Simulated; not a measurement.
# InTe (Pm-3m), two-dimensional strain map

Method: DFT LDA, scalar-relativistic, plane waves, PAW. The runs took a 420 eV cutoff, a Γ-centred 14×14×14 mesh and Gaussian smearing (0.15 eV). No spin polarisation. Energies are free energies at this smearing, counted from the undisturbed cell; pressure is positive in compression.

Reference structure (as given, not relaxed at this level; it stands at 7.8 GPa, and it needn't be the usual structure):

```
In Te
1.0
     3.61000    0.00000    0.00000
     0.00000    3.61000    0.00000
     0.00000    0.00000    3.61000
In Te
1 1
Direct
  0.00000 0.00000 0.00000
  0.50000 0.50000 0.50000
```

The cell is strained by p along both x and y and by q along z, fractional coordinates fixed. Points are written (p, q).

Energy above the undisturbed cell in meV/atom (a dash: not computed):

| p \ q | -0.050 | 0.000 | 0.050 |
| --- | --- | --- | --- |
| -0.050 | 336.0 | 195.4 | ? |
| 0.000 | 82.8 | 0.0 | -36.3 |
| 0.050 | ? | -57.4 | – |

Task: Fill in the withheld energies.

Result: (-0.050, 0.050): 112.7; (0.050, -0.050): -25.6.

Run times: 8 of the runs behind this (LDA single point; inputs of 2 atoms) took 7.1 to 17 s of wall time each (median 16 s), on one thread (processor not recorded). Launch command: `dft run input.yaml --threads 1 --pin off --max-ram 1228MiB --backend cpu --events-out ev --progress --plain --runs-dir out`. The program was a development build.
